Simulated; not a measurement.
# PtF4: the cost of one run

Program: an electronic-structure code. Level of theory: reference: DFT PBEsol, plane waves, PAW, scalar-relativistic, no spin polarisation. These are calculated values, not measurements.

**1. The system as given**

The structure is orthorhombic, space group Fdd2 (No. 43). Conventional cell: a = 9.223 Å, b = 9.527 Å, c = 5.675 Å, α = 90.00°, β = 90.00°, γ = 90.00°. Around Pt (site symmetry 2) lie 6 F at 1.81 to 2.03 Å. Around F (site symmetry 1) lie 2 Pt at 1.97 to 2.03 Å. F (site symmetry 1) has 1 Pt at 1.81 Å as nearest neighbours.

Structure file:

```cif
data_structure
_symmetry_space_group_name_H-M 'P 1'
_symmetry_Int_Tables_number 1
_cell_length_a 5.4147
_cell_length_b 5.4147
_cell_length_c 5.5447
_cell_angle_alpha 105.554
_cell_angle_beta 105.554
_cell_angle_gamma 116.796
_cell_volume 124.67
loop_
_atom_site_label
_atom_site_type_symbol
_atom_site_fract_x
_atom_site_fract_y
_atom_site_fract_z
_atom_site_occupancy
Pt1 Pt 0.00000 0.00000 0.00000 1
Pt2 Pt 0.75000 0.25000 0.50000 1
F1 F 0.27870 0.00550 0.31820 1
F2 F 0.68730 0.96050 0.68180 1
F3 F 0.71050 0.93730 0.18180 1
F4 F 0.75550 0.52870 0.81820 1
F5 F 0.77010 0.49190 0.32600 1
F6 F 0.16590 0.44410 0.67400 1
F7 F 0.19410 0.41590 0.17400 1
F8 F 0.24190 0.02010 0.82600 1
```

**2. Reference**

Input file input.yaml:

```yaml
crystal:
  lattice:
    - [0.0, 4.611745, 2.837386]
    - [0.0, -4.611745, 2.837386]
    - [4.763748, 0.0, -2.837386]
  atoms:
    - { symbol: Pt, position: [0.0, 0.0, 0.0] }
    - { symbol: Pt, position: [0.75, 0.25, 0.5] }
    - { symbol: F, position: [0.2787, 0.0055, 0.3182] }
    - { symbol: F, position: [0.6873, 0.9605, 0.6818] }
    - { symbol: F, position: [0.7105, 0.9373, 0.1818] }
    - { symbol: F, position: [0.7555, 0.5287, 0.8182] }
    - { symbol: F, position: [0.7701, 0.4919, 0.326] }
    - { symbol: F, position: [0.1659, 0.4441, 0.674] }
    - { symbol: F, position: [0.1941, 0.4159, 0.174] }
    - { symbol: F, position: [0.2419, 0.0201, 0.826] }
  symmetry: { tolerance: 0.0003 }
kpoints:
  mp_grid: { grid: [4, 4, 4], shift: [0, 0, 0] }
magnetization:
  spin_polarized: false
scf:
  occupations: { method: methfessel_paxton, width: 0.0989 }
hamiltonian:
  pseudopotentials: { kind: paw }
  xc: pbesol
total_charge: -1
basis:
  ecutwfc: 420
output:
  forces: true
  stress: true
  eigenvalues: true
```

Started as:

```
$ dft run input.yaml --threads 1 --pin off --max-ram 2560MiB --backend cpu --events-out ev --progress --plain --runs-dir out
```

**Question.** How long does this run take on 1 thread of Arm Neoverse V1, shared host, and how much memory does it need?

About 14 s, with a peak of 0.38 GiB.
